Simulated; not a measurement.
# Moment against volume in GdTlTe2 (R-3m)

```
Gd Tl Te
1.0
     2.24620    1.29684    8.12865
    -2.24620    1.29684    8.12865
     0.00000   -2.59369    8.12865
Gd Tl Te
1 1 2
Direct
  0.00000 0.00000 0.00000
  0.50000 0.50000 0.50000
  0.73841 0.73841 0.73841
  0.26159 0.26159 0.26159
```

The reference geometry is a structure from the Materials Project; nothing is relaxed.

Common settings: PBE, 7×7×7 k mesh, Fermi–Dirac smearing of 0.05 eV. PAW means the program on its default frozen-core files; LAPW is all-electron LAPW. Site moments are integrated in spheres about the atoms, whose radii differ between the methods. Start moments of the first PAW run (μB): Gd1 -7.

The cell shown is scaled evenly to other volumes, and every spin-polarised run starts from the same moments.

The search for lower states is left at its default.

| V/V₀ | Å³/atom | M PAW (μB/cell) | M LAPW (μB/cell) | largest site moment, PAW (μB) | P PAW (GPa) | P LAPW (GPa) | F − F(unpolarised), PAW (meV/atom) |
| --- | --- | --- | --- | --- | --- | --- | --- |
| 0.72 | 25.57 | 7.00 | 7.00 | 6.87 | 24.4 | 24.4 | -1806 |
| 0.8 | 28.41 | 6.99 | 6.99 | 6.89 | 13.6 | 13.6 | – |
| 0.85 | 30.19 | 6.99 | – | 6.90 | ? | – | – |
| 0.9 | 31.97 | 6.99 | – | 6.91 | 5.3 | – | – |
| 0.95 | 33.74 | 6.99 | – | 6.92 | 2.5 | – | -1893 |
| 1 | 35.52 | 6.99 | 6.99 | 6.92 | 0.3 | 0.3 | – |
| 1.05 | 37.29 | 6.99 | – | 6.92 | -1.3 | – | -1898 |
| 1.1 | 39.07 | 6.99 | 6.99 | 6.92 | -2.6 | -2.6 | -1897 |
| 1.18 | 41.91 | 6.99 | – | 6.92 | ? | – | ? |

What belongs in the row "1.18", column "F − F(unpolarised), PAW (meV/atom)"?

-1891.

What belongs in the row "1.18", column "P PAW (GPa)"?

-4.0.

Fill in "P PAW (GPa)" for the row "0.85".

8.9.

The moments survive down to the smallest volume, V/V₀ = 0.72 at 24 GPa, where the largest is 6.87 μB.

Fit a third-order Birch–Murnaghan equation to the PAW pressures of the magnetic runs between 0.85 and 1.11 V₀. What are the zero-pressure volume and bulk modulus?

V = 35.85 Å³/atom (1.009 V₀), B = 36 GPa, B′ = 4.2, with a worst miss of 0.01 GPa. Cell shape and inner coordinates are held, so these aren't the relaxed crystal's values unless symmetry fixes them.

Without U a semilocal functional puts the f levels too near the Fermi level, which can change moments and the order of magnetic states; site and cell moments are spin moments.  Spin–orbit coupling is left out although heavy atoms are present. With open f shells a run can end in a state that isn't the lowest. None of this fixes the real material's magnetic order: only patterns that fit the cell were computed, without spin fluctuations and on one mesh and smearing, with a functional that can overstate moments. Left out because they may lie on a higher state: PAW, no spin polarisation; PAW, volume scaled by 0.8, no spin polarisation; LAPW, volume scaled by 0.8, no spin polarisation; PAW, volume scaled by 0.85, no spin polarisation; and 2 more.

Cost: 18 timed runs behind this (inputs of 4 atoms) took 23 s to 2.3 min of wall time each (median 38 s), on 2 threads of Arm Neoverse V1 or Intel Xeon Platinum 8259CL (Skylake/Cascade Lake). Launch command: `dft run input.yaml --threads 2 --pin off --max-ram 6144MiB --backend cpu --events-out ev --progress --plain --runs-dir out`. The hosts were shared, and the program was a development build.
